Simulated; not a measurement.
The cell is COD entry 1530135, as deposited and not checked against the literature; nothing was relaxed.

Input and log of a run on ZrSi: DFT, PBE, all-electron LAPW, scalar-relativistic.

```yaml
crystal:
  lattice:
    - [1.882, -4.9585, 0.0]
    - [1.882, 4.9585, 0.0]
    - [0.0, 0.0, 3.748]
  atoms:
    - { symbol: Zr, position: [0.3544, 0.6456, 0.75] }
    - { symbol: Zr, position: [0.6456, 0.3544, 0.25] }
    - { symbol: Si, position: [0.0776, 0.9224, 0.75] }
    - { symbol: Si, position: [0.9224, 0.0776, 0.25] }
kpoints:
  mp_grid: { grid: [9, 9, 9] }
  band_path:
    path:
      - [0.0, 0.0, 0.0]
      - [-0.5, 0.5, 0.0]
      - [-0.2860146013, 0.7139853987, 0.0]
      - [0.2860146013, 0.2860146013, 0.0]
      - [0.0, 0.0, 0.0]
      - [0.0, 0.0, 0.5]
      - [0.2860146013, 0.2860146013, 0.5]
      - [-0.2860146013, 0.7139853987, 0.5]
      - [-0.5, 0.5, 0.5]
    npoints: 8
scf:
  occupations: { method: fermi_dirac, width: 0.08 }
hamiltonian:
  xc: pbe
  pseudopotentials: { kind: all_electron, lapw: { basis_error: 0.001 } }
output:
  forces: true
  stress: true
  eigenvalues: true
  populations: true
  dos: { projected: true, de: 0.2, e_range: [-14, 8] }
```

The log:

```
Zr: projections on atomic orbitals take those of the free atom 1s2 2s2 2p6 3s2 3p6 3d10 4s2 4p6 4d2 5s2, of charge +0.00 (hamiltonian.pseudopotentials.projection_atoms)
Si: projections on atomic orbitals take those of the free atom 1s2 2s2 2p6 3s2 3p2, of charge +0.00 (hamiltonian.pseudopotentials.projection_atoms)
LAPW: plane waves up to 7.231 Å⁻¹, error target 1.0e-3 eV per atom; small_component_spin mean_spin; Si in spheres of 1.213 Å, 12 of its electrons in bands, Dirac shells []; Zr in spheres of 1.493 Å, 28 of its electrons in bands, Dirac shells []
Engine: dft
Pseudopotentials: kind: all_electron
Pseudopotential: Zr, LAPW, valence charge 28, Koelling and Harmon's equation, gaussian nucleus
Pseudopotential: Si, LAPW, valence charge 12, Koelling and Harmon's equation, gaussian nucleus
Functional definition: PBE
  parameter kappa = 0.804
  parameter beta = 0.06672455060314922
  exchange = pbe_x(kappa = kappa, mu = beta*pi^2/3)
  correlation = pbe_c(beta = beta)
Crystal: 4 atoms, lattice volume = 69.952 Å³
Basis set: ecut = 199.21231048624253 eV, 459 PW (Γ), FFT grids on a1+a2, a2, a3, exchange–correlation at level 2
Bands: 48, of which v1, the nominal top of the filled ones, is band 40 counted from 1 (39 counted from 0)
Symmetry: 8 space group operations
Space group: Cmcm (ITA 63), of the structure as read, at distance tolerance 4.1e-5 Å
k-points: 125 of 729
Non-local potential: Zr, projectors of the file, none
Non-local potential: Si, projectors of the file, none
Initial density: superposition of atomic densities (chi_scale 0.1, normalization cell, long waves kept (reshape's long-wave potential 0.01 eV rms))
Initial wavefunctions: plane waves of lowest kinetic energy (no species holds an atomic orbital)
Functional: x = pbe(κ = 0.804, μ = 0.2195149727645171), c = pbe(β = 0.06672455060314922)
iter 1 solved again at ethr=5.95e-4 eV; its pass at ethr=1.00e-1 eV (dr2=4.76e-1 eV) is discarded
SCF iter   1: F=—  HF=-211642.832580 eV  |F-HF|=—  |Δ(HF+E_count)|=         —  Δρ=2.19e-2  dr2=4.78e-1  ethr=5.95e-4  ⟨swp⟩=2.3  Hψ=38095  notcnv=0
preconditioner: auto → Kerker (q_TF=auto, 2.790 Å⁻¹)  [metal: Δε(μ)=0.002 eV  Ē_g=7.283 eV  σ=0.080 eV  W_gap=0.01  n_scr=26 (ndim 8)  ℏωp=17.8 eV  f_vac=0.000  D(μ)=1.12/eV (n_scr^D=4)]
SCF iter   2: F=—  HF=-211642.571418 eV  |F-HF|=—  |Δ(HF+E_count)|=   2.61e-1  Δρ=1.14e-2  dr2=1.20e-1  ethr=5.95e-4  ⟨swp⟩=2.0  Hψ=18751  notcnv=0
SCF iter   3: F=—  HF=-211642.556644 eV  |F-HF|=—  |Δ(HF+E_count)|=   1.48e-2  Δρ=6.72e-3  dr2=5.25e-2  ethr=1.50e-4  ⟨swp⟩=2.0  Hψ=17737  notcnv=0
iter 4 solved again at ethr=6.07e-6 eV; its pass at ethr=6.56e-5 eV (dr2=4.86e-3 eV) is discarded
SCF iter   4: F=—  HF=-211642.552275 eV  |F-HF|=—  |Δ(HF+E_count)|=         —  Δρ=1.90e-3  dr2=4.85e-3  ethr=6.07e-6  ⟨swp⟩=2.0  Hψ=29572  notcnv=0
the basis was enlarged: its passes take 344.2 KiB over the memory plan, 1 of 1 planned eigensolver slots
SCF iter   5: F=—  HF=-211642.552295 eV  |F-HF|=—  |Δ(HF+E_count)|=   1.96e-5  Δρ=5.12e-4  dr2=1.60e-4  ethr=6.06e-6  ⟨swp⟩=2.0  Hψ=17853  notcnv=0
SCF iter   6: F=—  HF=-211642.552260 eV  |F-HF|=—  |Δ(HF+E_count)|=   3.43e-5  Δρ=2.25e-4  dr2=3.92e-5  ethr=2.00e-7  ⟨swp⟩=2.0  Hψ=17852  notcnv=0
SCF iter   7: F=—  HF=-211642.552263 eV  |F-HF|=—  |Δ(HF+E_count)|=   2.30e-6  Δρ=8.82e-5  dr2=1.03e-5  ethr=4.90e-8  ⟨swp⟩=2.0  Hψ=17852  notcnv=0
SCF iter   8: F=—  HF=-211642.552259 eV  |F-HF|=—  |Δ(HF+E_count)|=   3.85e-6  Δρ=1.18e-5  dr2=1.20e-7  ethr=1.29e-8  ⟨swp⟩=2.0  Hψ=17853  notcnv=0
SCF iter   9: F=-211642.552259 eV  HF=-211642.552259 eV  |F-HF|=2.97e-8  |Δ(HF+E_count)|=   3.28e-8  Δρ=5.18e-6  dr2=2.96e-8  ethr=1.50e-10  ⟨swp⟩=3.0  Hψ=18151  notcnv=0
SCF 1 converged in 9 iterations: F = -211642.552259 eV  dr2 = 2.96e-8
NSCF: frozen V_eff on 65 k-points
SCF converged after 9 iterations
Free energy (F): -211642.552259 eV
Harris-Foulkes:  -211642.552259 eV  (|F-HF|=2.97e-8)
Internal energy: -211642.528623 eV  (E = F + TS)
E sigma→0 (E₀):  -211642.540441 eV
Entropy (-TS):   -0.023635 eV (-5.909 meV/atom)
Fermi energy:    15.619924 eV
--- Per-component energies (eV) ---
  E_band       = -8061.629410
  E_kinetic    = 218132.775628
  E_xc         = -7363.069220
  E_electrostatic = -422412.235031  (all electrons and nuclei)
  E_smearing   = -0.023635  (= −TS)
  E_closure    = 0.000000  (closes the sum)
  E_atoms      = -211613.336847  (free atoms, spherical and without spin; not in F)
  Σ components = -211642.552259   (vs F -211642.552259, Δ=0.00e0)
  Basis errors (estimates in eV, not in F): energy 3.0e-4 per atom: plane waves 2.5e-4 (1.4e-4 summed), levels above the bands 4.1e-25, relativity 3.1e-8, radial functions 4.5e-5, core shells 1.0e-7; eigenvalues (radial functions only) 1.1e-6; not estimated: angular momenta, meshes, grids; target (lapw.basis_error) 1.0e-3; muffin-tin radii Si 1.213 Å, Zr 1.493 Å
--- Forces (eV/Å), atoms counted from 1 ---
  atom   1  Zr     0.00000000    -0.01504581     0.00000000
  atom   2  Zr     0.00000000     0.01504581     0.00000000
  atom   3  Si     0.00000000    -0.14540021     0.00000000
  atom   4  Si     0.00000000     0.14540021     0.00000000
  max |Σ_I F_I| component: 0.00e0 eV/Å
--- Stress (GPa, compression-positive) ---
        1.423023       0.000000       0.000000
        0.000000       2.078913       0.000000
        0.000000       0.000000       2.038080
  P = ⅓ Tr σ = 1.8467 GPa (18.467 kbar)
--- Band table (eV; the first three rows and the last of 125) ---
  k-point 0: bands = ["-295.9334", "-295.9334", "-295.9331", "-295.9331", "-295.9289", "-295.9289", "-153.0944", "-153.0944", "-153.0881", "-153.0881", "-153.0844", "-153.0844", "-153.0844", "-153.0844", "-153.0820", "-153.0820", "-118.3925", "-118.3900", "-74.4449", "-74.4329", "-74.4292", "-74.4218", "-74.4109", "-74.4092", "-33.0973", "-33.0229", "-11.3662", "-11.2073", "-11.1884", "-11.0674", "-10.9825", "-10.9629", "4.1494", "8.7036", "12.2211", "13.0139", "13.0193", "13.1096", "14.8458", "16.0857", "16.1372", "16.7528", "17.1103", "17.6625", "17.9311", "18.9639", "19.1378", "20.3862"]
  k-point 1: bands = ["-295.9334", "-295.9334", "-295.9331", "-295.9331", "-295.9289", "-295.9289", "-153.0944", "-153.0944", "-153.0881", "-153.0881", "-153.0844", "-153.0844", "-153.0844", "-153.0844", "-153.0820", "-153.0820", "-118.3924", "-118.3901", "-74.4447", "-74.4340", "-74.4283", "-74.4218", "-74.4109", "-74.4092", "-33.0943", "-33.0243", "-11.3535", "-11.2189", "-11.1831", "-11.0693", "-11.0058", "-10.9719", "4.2903", "8.7570", "11.9559", "12.3271", "13.0466", "13.8569", "14.6444", "15.3733", "16.0578", "16.8634", "17.5453", "17.6005", "18.1055", "19.4201", "19.6522", "20.4559"]
  k-point 2: bands = ["-295.9334", "-295.9334", "-295.9331", "-295.9331", "-295.9289", "-295.9289", "-153.0944", "-153.0944", "-153.0881", "-153.0881", "-153.0844", "-153.0844", "-153.0844", "-153.0844", "-153.0820", "-153.0820", "-118.3922", "-118.3903", "-74.4441", "-74.4360", "-74.4267", "-74.4220", "-74.4107", "-74.4094", "-33.0857", "-33.0286", "-11.3184", "-11.2457", "-11.1683", "-11.0754", "-11.0656", "-10.9991", "4.7025", "8.7476", "11.0347", "12.6060", "12.9124", "14.0544", "14.2869", "14.4261", "16.1526", "17.1744", "17.6010", "18.0259", "18.3898", "20.0774", "20.2087", "20.7762"]
  k-point 124: bands = ["-295.9334", "-295.9334", "-295.9331", "-295.9331", "-295.9289", "-295.9289", "-153.0944", "-153.0944", "-153.0881", "-153.0881", "-153.0844", "-153.0844", "-153.0844", "-153.0844", "-153.0820", "-153.0820", "-118.3914", "-118.3910", "-74.4418", "-74.4401", "-74.4240", "-74.4231", "-74.4102", "-74.4099", "-33.0560", "-33.0502", "-11.4123", "-11.3977", "-11.1311", "-11.0972", "-10.9874", "-10.9760", "6.5725", "7.5376", "10.4200", "11.3339", "13.5674", "13.7185", "14.1091", "14.6528", "15.9610", "16.5939", "16.9027", "17.3442", "18.4175", "18.6595", "21.2500", "21.8071"]
--- Löwdin populations: 4 sites ---
  site symbol       q [e]
     0     Zr     39.7372
     1     Zr     39.7372
     2     Si     14.1525
     3     Si     14.1525
  spilling = 0.002042 (of n_electrons = 108.000000)
```

The run behind this (4 atoms in its input) needed 61 s of wall time on one thread (processor not recorded). The program was a development build.
